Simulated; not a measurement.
# TlBiTe2 (R-3m): equation of state

How stiff is TlBiTe2 in PBE, and what volume does it want? The cell is scaled to several volumes.

Program: an electronic-structure code. These are calculated values, not measurements. Logs are shortened: lines on timing, memory, paths and dates and some standing lists are left out, and cuts for length are marked.

### Step 1. Starting point

The structure is trigonal, space group R-3m (No. 166). Conventional cell: a = 4.527 Å, b = 4.527 Å, c = 23.118 Å, α = 90.00°, β = 90.00°, γ = 120.00°. Bi (site symmetry -3m) is surrounded by 6 Te at 3.25 Å. Around Tl (site symmetry -3m) lie 6 Te at 3.25 Å. Te (site symmetry 3m) is surrounded by 3 Bi at 3.25 Å and 3 Tl at 3.25 Å.

### Step 2. Single point, PBE, 32.13 Å³/atom (volume scaled by 0.94)

The input, input.yaml:

```yaml
crystal:
  lattice:
    - [2.2171274539, 1.2800591324, 7.5485704874]
    - [-2.2171274539, 1.2800591324, 7.5485704874]
    - [0.0, -2.5601182646, 7.5485704874]
  atoms:
    - { symbol: Bi, position: [0.5, 0.5, 0.5] }
    - { symbol: Tl, position: [0.0, 0.0, 0.0] }
    - { symbol: Te, position: [0.25, 0.25, 0.25] }
    - { symbol: Te, position: [0.75, 0.75, 0.75] }
hamiltonian:
  xc: pbe
  pseudopotentials: { kind: paw }
kpoints:
  mp_grid: { grid: [7, 7, 7] }
scf:
  occupations: { method: fermi_dirac, width: 0.05 }
output:
  forces: true
  stress: true
  eigenvalues: true
  write_density: true
  write_potential: true
  elf: true
  volumetric_format: npy
```

Potentials or basis: built-in PAW.

Run with:

```bash
$ dft run input.yaml --threads 2 --pin off --max-ram 5120MiB --backend cpu --events-out ev --progress --plain --runs-dir out
```

What it wrote:

```text
Warning: RAYON_NUM_THREADS=2 ignored (pool sized by the plan → 2); use --threads N
basis.fft_grid_basis auto: the FFT boxes are laid along the combinations [[1, -1, 0], [0, 1, 0], [0, -1, 1]] of the cell's own vectors, 4.434, 7.971 and 4.434 Å long. The dense box has 30×54×30 points. Along the cell's own vectors, as sized, it would have 54×54×54, 3.24 times as many. Of the 12 symmetry operations that the crystal satisfies within crystal.symmetry.tolerance (time reversal apart; of a slab, those that keep its plane) the dense box along the cell's own vectors carries 12, and the one as laid loses 8 of those. basis.fft_grid_basis: typed keeps the cell's own vectors: state it where this run's energies or levels are differenced outside the engine with another run's, or held beside a run that keeps those vectors. Those combinations have planes normal to reciprocal vector 3, as the cell's own vectors have. Each planar average written beside output.write_density, output.write_potential has a row for each plane of the box: 30. The volumetric files lie along those combinations, not along the cell's own vectors: a cube or XSF file states them, and fields.json those of NumPy files.
Engine: dft, aarch64-unknown-linux-gnu
Pseudopotentials: kind: paw
Pseudopotential: Bi, paw, valence charge 15, recommended cutoff 420 eV (normal), Bi.paw
Pseudopotential: Tl, paw, valence charge 13, recommended cutoff 420 eV (normal), Tl.paw
Pseudopotential: Te, paw, valence charge 16, recommended cutoff 420 eV (normal), Te.paw
Functional definition: PBE
  parameter kappa = 0.804
  parameter beta = 0.06672455060314922
  exchange = pbe_x(kappa = kappa, mu = beta*pi^2/3)
  correlation = pbe_c(beta = beta)
Crystal: 4 atoms, lattice volume = 128.540 Å³
Basis set: ecut = 420 eV, 2509 PW (Γ), FFT grids on a1−a2, a2, −a2+a3, exchange–correlation on 60×108×60 points (8 copies of the dense FFT grid, shifted against one another)
Bands: 36, of which v1, the nominal top of the filled ones, is band 30 counted from 1 (29 counted from 0)
Symmetry: 12 space group operations
Space group: R-3m (ITA 166), of the structure as read, at distance tolerance 5.0e-5 Å
k-points: 44 of 343
Non-local potential: Bi, projectors of the file, l = 0: 2, l = 1: 2, l = 2: 2, l = 3: 2
Non-local potential: Tl, projectors of the file, l = 0: 2, l = 1: 2, l = 2: 2, l = 3: 1
Non-local potential: Te, projectors of the file, l = 0: 2, l = 1: 2, l = 2: 2, l = 3: 2
PAW form: soft (Blöchl's): semilocal exchange-correlation on the pseudo side does not see the compensation charge
PAW one-centre angular grid: Bi, 590 points (default); XC on 64 Gauss nodes
PAW one-centre angular grid: Tl, 590 points (default); XC on 64 Gauss nodes
PAW one-centre angular grid: Te, 590 points (default); XC on 64 Gauss nodes
Initial density: superposition of atomic densities (neutral atoms: chi_scale 0, normalization atom), corrected by the library's trained network
Initial wavefunctions: pseudopotential atomic-orbital guess
Functional: x = pbe(κ = 0.804, μ = 0.2195149727645171), c = pbe(β = 0.06672455060314922)
SCF iter   1: F=—  HF=-37801.576879 eV  |F-HF|=—  |Δ(HF+E_count)|=         —  Δρ=9.05e-4  dr2=1.14e-3  ethr=1.77e-3  ⟨swp⟩=8.0  Hψ=7097  notcnv=0
preconditioner: auto → Resta (q_TF=auto, 2.403 Å⁻¹)  ε∞=4.0  [insulator: Δε(μ)=0.161 eV  Ē_g=10.316 eV  σ=0.050 eV  W_gap=0.66  n_scr=28 (ndim 8)  ℏωp=17.9 eV  f_vac=0.011  D(μ)=0.09/eV (n_scr^D=0)  ε∞_Penn≈4.0]
SCF iter   2: F=—  HF=-37801.573861 eV  |F-HF|=—  |Δ(HF+E_count)|=   3.02e-3  Δρ=4.95e-4  dr2=3.46e-4  ethr=1.91e-6  ⟨swp⟩=3.0  Hψ=3647  notcnv=0  defer=3
SCF iter   3: F=—  HF=-37801.573897 eV  |F-HF|=—  |Δ(HF+E_count)|=   3.67e-5  Δρ=2.13e-4  dr2=5.68e-5  ethr=5.77e-7  ⟨swp⟩=2.0  Hψ=2448  notcnv=0  defer=3
SCF iter   4: F=—  HF=-37801.573951 eV  |F-HF|=—  |Δ(HF+E_count)|=   5.40e-5  Δρ=5.81e-5  dr2=3.71e-6  ethr=9.47e-8  ⟨swp⟩=2.1  Hψ=2274  notcnv=0  defer=3
SCF iter   5: F=—  HF=-37801.573953 eV  |F-HF|=—  |Δ(HF+E_count)|=   1.86e-6  Δρ=1.83e-5  dr2=5.85e-7  ethr=6.18e-9  ⟨swp⟩=2.0  Hψ=2891  notcnv=0  defer=3
SCF iter   6: F=-37801.573953 eV  HF=-37801.573953 eV  |F-HF|=4.13e-8  |Δ(HF+E_count)|=   1.94e-7  Δρ=3.85e-6  dr2=8.87e-8  ethr=1.67e-10  ⟨swp⟩=12.8  Hψ=13632  notcnv=0
SCF 1 converged in 6 iterations: F = -37801.573953 eV  dr2 = 8.87e-8
SCF converged after 6 iterations
Free energy (F): -37801.573953 eV
Harris-Foulkes:  -37801.573953 eV  (|F-HF|=4.13e-8)
Internal energy: -37801.572909 eV  (E = F + TS)
E sigma→0 (E₀):  -37801.573431 eV
Entropy (-TS):   -0.001045 eV (-0.261 meV/atom)
Fermi energy:    10.012076 eV
--- Per-component energies (eV) ---
  E_band       = -605.298192
  E_kinetic    = 997.474040
  E_local      = -4895.070293  (includes V_loc(G=0)·N_el)
  E_nonlocal   = 258.480886
  E_hartree    = 2424.142550
  E_xc         = -632.468832
  E_vxc        = -496.851572  (∫ρ·V_xc dr)
  E_paw        = -30151.052932  (= ΣΔE_a)
  E_vpaw       = -1317.617204  (= ΣTr[D̂ρ^β])
  E_aug_tail   = -0.000759  (compensation charges beyond the density's cutoff)
  E_ewald      = -5803.077568
  E_smearing   = -0.001045  (= −TS)
  E_closure    = 0.000000  (closes the sum)
  Σ components = -37801.573953   (vs F -37801.573953, Δ=0.00e0)
--- Forces (eV/Å), atoms counted from 1 ---
  atom   1  Bi     0.00000000     0.00000000     0.00000000
  atom   2  Tl     0.00000000     0.00000000     0.00000000
  atom   3  Te     0.00000000    -0.00000000    -0.68889156
  atom   4  Te     0.00000000     0.00000000     0.68889156
  max |Σ_I F_I| component: 1.11e-16 eV/Å
--- Stress (GPa, compression-positive) ---
        3.979122       0.000000      -0.000000
        0.000000       3.979122      -0.000000
       -0.000000      -0.000000       3.107457
  P = ⅓ Tr σ = 3.6886 GPa (36.886 kbar)
--- Band table (eV; the first three rows and the last of 44) ---
  k-point 0: bands = ["-27.0290", "-27.0290", "-27.0284", "-27.0284", "-27.0279", "-27.0275", "-27.0201", "-27.0201", "-27.0199", "-27.0199", "-13.6438", "-13.6438", "-13.6344", "-13.6318", "-13.6318", "-3.4654", "-1.5343", "-1.5092", "-1.5092", "-1.4531", "-1.4191", "-1.4191", "-0.0692", "4.6238", "7.5174", "7.8201", "7.8201", "8.5567", "8.5567", "9.9468", "10.1051", "10.4014", "10.4014", "13.8779", "14.1833", "14.1833"]
  k-point 1: bands = ["-27.0290", "-27.0289", "-27.0286", "-27.0284", "-27.0278", "-27.0275", "-27.0200", "-27.0199", "-27.0199", "-27.0197", "-13.6446", "-13.6416", "-13.6334", "-13.6329", "-13.6320", "-3.2967", "-1.7762", "-1.5017", "-1.4458", "-1.4318", "-1.4156", "-1.1771", "-0.0403", "4.1946", "6.9551", "7.4883", "7.5538", "8.2527", "8.5063", "8.8406", "10.9101", "11.0082", "11.5756", "13.4066", "13.6967", "13.9707"]
  k-point 2: bands = ["-27.0290", "-27.0289", "-27.0288", "-27.0285", "-27.0275", "-27.0273", "-27.0200", "-27.0199", "-27.0194", "-27.0193", "-13.6473", "-13.6374", "-13.6359", "-13.6319", "-13.6299", "-2.8284", "-1.9035", "-1.4921", "-1.4512", "-1.4126", "-1.4001", "-0.8883", "-0.1048", "3.6804", "5.3949", "7.0676", "7.2714", "7.8163", "7.9050", "8.8030", "10.8819", "11.6057", "12.0121", "13.3178", "13.8789", "14.2510"]
  k-point 43: bands = ["-27.0288", "-27.0287", "-27.0287", "-27.0287", "-27.0276", "-27.0276", "-27.0200", "-27.0199", "-27.0198", "-27.0198", "-13.6446", "-13.6416", "-13.6334", "-13.6329", "-13.6320", "-3.1671", "-1.9673", "-1.5319", "-1.5016", "-1.4409", "-1.4224", "-1.4157", "0.6265", "3.8542", "6.7498", "7.3473", "7.3580", "8.6205", "8.6551", "9.6662", "10.6857", "10.7107", "10.9794", "13.3382", "13.8288", "13.8954"]
```

It took 10 s on 2 threads of Arm Neoverse V1, shared host; peak memory 0.5 GiB.

Results:

| Property | Result |
| --- | --- |
| Free energy | -37801.5740 eV |
| Pressure | 3.7 GPa |
| Largest force | 0.689 eV/Å |
| Band gap on the k mesh | 0.16 eV, direct |

Caveat: odd divisions of the mesh miss points on the zone boundary, where band edges often lie, so the gap on the mesh can be too wide; spin-orbit coupling is left out, which as a rule narrows the gap of such compounds by several tenths of an eV; the cell's inner coordinates are idealised or old, which leaves forces on the atoms.

### Step 3. Single point, PBE, 32.82 Å³/atom (volume scaled by 0.96)

Changes to input.yaml since step 2:

```diff
@@ -2,5 +2,5 @@
   lattice:
-    - [2.2171274539, 1.2800591324, 7.5485704874]
-    - [-2.2171274539, 1.2800591324, 7.5485704874]
-    - [0.0, -2.5601182646, 7.5485704874]
+    - [2.232741542, 1.2890739303, 7.601731186]
+    - [-2.232741542, 1.2890739303, 7.601731186]
+    - [0.0, -2.5781478605, 7.601731186]
   atoms:
@@ -21,5 +21 @@
   eigenvalues: true
-  write_density: true
-  write_potential: true
-  elf: true
-  volumetric_format: npy
```

Potentials or basis: built-in PAW.

Run with:

```bash
$ dft run input.yaml --threads 2 --pin off --max-ram 5120MiB --backend cpu --events-out ev --progress --plain --runs-dir out
```

Wall time 7.4 s (2 threads of Arm Neoverse V1, shared host); peak memory 0.49 GiB.

The run converged. Its results:

```yaml
Free_energy: -37801.6274 eV
Pressure: 2.6 GPa
Largest_force: 0.739 eV/Å
Band_gap_on_the_k_mesh: 0.21 eV, direct
```

Caveat: odd divisions of the mesh miss points on the zone boundary, where band edges often lie, so the gap on the mesh can be too wide; spin-orbit coupling is left out, which as a rule narrows the gap of such compounds by several tenths of an eV; the cell's inner coordinates are idealised or old, which leaves forces on the atoms.

### Step 4. Single point, PBE, 33.50 Å³/atom (volume scaled by 0.98)

Changes to input.yaml since step 3:

```diff
@@ -2,5 +2,5 @@
   lattice:
-    - [2.232741542, 1.2890739303, 7.601731186]
-    - [-2.232741542, 1.2890739303, 7.601731186]
-    - [0.0, -2.5781478605, 7.601731186]
+    - [2.2481402461, 1.2979643763, 7.654158575]
+    - [-2.2481402461, 1.2979643763, 7.654158575]
+    - [0.0, -2.5959287525, 7.654158575]
   atoms:
```

Potentials or basis: built-in PAW.

Run with:

```bash
$ dft run input.yaml --threads 2 --pin off --max-ram 5120MiB --backend cpu --events-out ev --progress --plain --runs-dir out
```

What it wrote:

```text
Warning: RAYON_NUM_THREADS=2 ignored (pool sized by the plan → 2); use --threads N
[... 71 lines left out ...]
  k-point 0: bands = ["-27.5674", "-27.5674", "-27.5671", "-27.5670", "-27.5670", "-27.5668", "-27.5591", "-27.5591", "-27.5590", "-27.5590", "-14.2647", "-14.2647", "-14.2572", "-14.2540", "-14.2540", "-3.8146", "-2.0634", "-2.0634", "-2.0117", "-1.9854", "-1.9854", "-1.9788", "-0.6035", "3.9605", "6.9922", "7.2871", "7.2871", "7.9855", "7.9855", "9.2114", "9.4780", "9.7897", "9.7897", "13.1709", "13.4831", "13.4831"]
  k-point 1: bands = ["-27.5674", "-27.5674", "-27.5671", "-27.5670", "-27.5670", "-27.5668", "-27.5591", "-27.5590", "-27.5590", "-27.5588", "-14.2652", "-14.2628", "-14.2562", "-14.2553", "-14.2543", "-3.6561", "-2.2676", "-2.0567", "-2.0058", "-1.9955", "-1.9825", "-1.6942", "-0.5926", "3.6097", "6.4546", "6.9656", "7.0347", "7.7080", "7.9123", "8.2164", "10.2547", "10.3178", "10.8657", "12.7305", "13.0218", "13.2959"]
  k-point 2: bands = ["-27.5674", "-27.5673", "-27.5673", "-27.5671", "-27.5668", "-27.5666", "-27.5590", "-27.5590", "-27.5586", "-27.5585", "-14.2668", "-14.2587", "-14.2579", "-14.2548", "-14.2536", "-3.2189", "-2.3913", "-2.0480", "-2.0119", "-1.9783", "-1.9693", "-1.4219", "-0.6876", "3.1815", "4.9892", "6.5736", "6.7423", "7.3021", "7.3421", "8.2013", "10.2123", "10.8961", "11.2517", "12.6833", "13.2092", "13.6584"]
  k-point 43: bands = ["-27.5673", "-27.5672", "-27.5672", "-27.5671", "-27.5669", "-27.5668", "-27.5590", "-27.5590", "-27.5589", "-27.5589", "-14.2652", "-14.2628", "-14.2562", "-14.2553", "-14.2543", "-3.5421", "-2.3670", "-2.0811", "-2.0566", "-2.0024", "-1.9880", "-1.9825", "-0.0234", "3.3438", "6.2753", "6.8207", "6.8531", "8.0464", "8.0519", "8.9687", "10.0382", "10.0742", "10.2844", "12.6810", "13.1565", "13.2526"]
```

It took 7.4 s on 2 threads of Arm Neoverse V1, shared host; peak memory 0.5 GiB.

What came out:

| Quantity | Value |
| --- | --- |
| Free energy | -37801.6629 eV |
| Pressure | 1.6 GPa |
| Largest force | 0.784 eV/Å |
| Band gap on the k mesh | 0.27 eV, direct |

Caveat: odd divisions of the mesh miss points on the zone boundary, where band edges often lie, so the gap on the mesh can be too wide; spin-orbit coupling is left out, which as a rule narrows the gap of such compounds by several tenths of an eV; the cell's inner coordinates are idealised or old, which leaves forces on the atoms.

### Step 5. Single point, PBE, 34.19 Å³/atom

Changes to input.yaml since step 4:

```diff
@@ -2,5 +2,5 @@
   lattice:
-    - [2.2481402461, 1.2979643763, 7.654158575]
-    - [-2.2481402461, 1.2979643763, 7.654158575]
-    - [0.0, -2.5959287525, 7.654158575]
+    - [2.2633308437, 1.3067346719, 7.7058774315]
+    - [-2.2633308437, 1.3067346719, 7.7058774315]
+    - [0.0, -2.6134693437, 7.7058774315]
   atoms:
@@ -21 +21,5 @@
   eigenvalues: true
+  write_density: true
+  write_potential: true
+  elf: true
+  volumetric_format: npy
```

Run with:

```bash
$ dft run input.yaml --threads 2 --pin off --max-ram 5120MiB --backend cpu --events-out ev --progress --plain --runs-dir out
```

Wall time 11 s (2 threads of Arm Neoverse V1, shared host); peak memory 0.51 GiB.

The run converged. Its results:

* Free energy: -37801.6826 eV
* Pressure: 0.7 GPa
* Largest force: 0.825 eV/Å
* Band gap on the k mesh: 0.32 eV, direct

Caveat: odd divisions of the mesh miss points on the zone boundary, where band edges often lie, so the gap on the mesh can be too wide; spin-orbit coupling is left out, which as a rule narrows the gap of such compounds by several tenths of an eV; the cell's inner coordinates are idealised or old, which leaves forces on the atoms.

### Step 6. Single point, PBE, 34.87 Å³/atom (volume scaled by 1.02)

Changes to input.yaml since step 5:

```diff
@@ -2,5 +2,5 @@
   lattice:
-    - [2.2633308437, 1.3067346719, 7.7058774315]
-    - [-2.2633308437, 1.3067346719, 7.7058774315]
-    - [0.0, -2.6134693437, 7.7058774315]
+    - [2.2783202265, 1.3153887961, 7.7569112196]
+    - [-2.2783202265, 1.3153887961, 7.7569112196]
+    - [0.0, -2.6307775921, 7.7569112196]
   atoms:
```

Potentials or basis: built-in PAW.

Run with:

```bash
$ dft run input.yaml --threads 2 --pin off --max-ram 5120MiB --backend cpu --events-out ev --progress --plain --runs-dir out
```

Run time: 11 s. Hardware: 2 threads of Arm Neoverse V1, shared host; peak memory 0.52 GiB.

The run converged. Its results:

- Free energy: -37801.6880 eV
- Pressure: -0.1 GPa
- Largest force: 0.863 eV/Å
- Band gap on the k mesh: 0.36 eV, direct

Caveat: odd divisions of the mesh miss points on the zone boundary, where band edges often lie, so the gap on the mesh can be too wide; spin-orbit coupling is left out, which as a rule narrows the gap of such compounds by several tenths of an eV; the cell's inner coordinates are idealised or old, which leaves forces on the atoms.

### Step 7. Single point, PBE, 35.55 Å³/atom (volume scaled by 1.04)

Changes to input.yaml since step 6:

```diff
@@ -2,5 +2,5 @@
   lattice:
-    - [2.2783202265, 1.3153887961, 7.7569112196]
-    - [-2.2783202265, 1.3153887961, 7.7569112196]
-    - [0.0, -2.6307775921, 7.7569112196]
+    - [2.2931149283, 1.3239305211, 7.8072821844]
+    - [-2.2931149283, 1.3239305211, 7.8072821844]
+    - [0.0, -2.6478610422, 7.8072821844]
   atoms:
```

Run with:

```bash
$ dft run input.yaml --threads 2 --pin off --max-ram 5120MiB --backend cpu --events-out ev --progress --plain --runs-dir out
```

Run time: 11 s. Hardware: 2 threads of Arm Neoverse V1, shared host; peak memory 0.52 GiB.

The run converged. Its results:

| Quantity | Value |
| --- | --- |
| Free energy | -37801.6807 eV |
| Pressure | -0.8 GPa |
| Largest force | 0.897 eV/Å |
| Band gap on the k mesh | 0.40 eV, direct |

Caveat: odd divisions of the mesh miss points on the zone boundary, where band edges often lie, so the gap on the mesh can be too wide; spin-orbit coupling is left out, which as a rule narrows the gap of such compounds by several tenths of an eV; the cell's inner coordinates are idealised or old, which leaves forces on the atoms.

### Step 8. Single point, PBE, 36.24 Å³/atom (volume scaled by 1.06)

Changes to input.yaml since step 7:

```diff
@@ -2,5 +2,5 @@
   lattice:
-    - [2.2931149283, 1.3239305211, 7.8072821844]
-    - [-2.2931149283, 1.3239305211, 7.8072821844]
-    - [0.0, -2.6478610422, 7.8072821844]
+    - [2.3077211496, 1.332363427, 7.8570114372]
+    - [-2.3077211496, 1.332363427, 7.8570114372]
+    - [0.0, -2.6647268538, 7.8570114372]
   atoms:
@@ -21,5 +21 @@
   eigenvalues: true
-  write_density: true
-  write_potential: true
-  elf: true
-  volumetric_format: npy
```

Run with:

```bash
$ dft run input.yaml --threads 2 --pin off --max-ram 5120MiB --backend cpu --events-out ev --progress --plain --runs-dir out
```

Run time: 8 s. Hardware: 2 threads of Arm Neoverse V1, shared host; peak memory 0.52 GiB.

It converged, with:

```
Free energy            : -37801.6621 eV
Pressure               : -1.4 GPa
Largest force          : 0.929 eV/Å
Band gap on the k mesh : 0.44 eV, direct
```

Caveat: odd divisions of the mesh miss points on the zone boundary, where band edges often lie, so the gap on the mesh can be too wide; spin-orbit coupling is left out, which as a rule narrows the gap of such compounds by several tenths of an eV; the cell's inner coordinates are idealised or old, which leaves forces on the atoms.

### Step 9. Equation of state, PBE

Potentials or basis: built-in PAW.

No new run: the results of the series are fitted here.

Results:

* Equilibrium volume: 34.81 Å³/atom
* Bulk modulus at fixed shape and positions: 38 GPa
* Pressure derivative of the bulk modulus: 4.7

Energy against volume, from the lowest point:
```
volume (Å³/atom)  energy (meV/atom)
          32.135              28.52
          32.819              15.17
          33.502               6.27
          34.186               1.36
          34.870               0.00
          35.553               1.82
          36.237               6.49
```

Caveat: the cell was scaled at fixed shape and fractional positions, which overstates the stiffness of a crystal with free parameters, most of all of layers and chains; spin-orbit coupling is left out, which moves the levels of the heavy elements; the cell's inner coordinates are idealised or old, which leaves forces on the atoms.
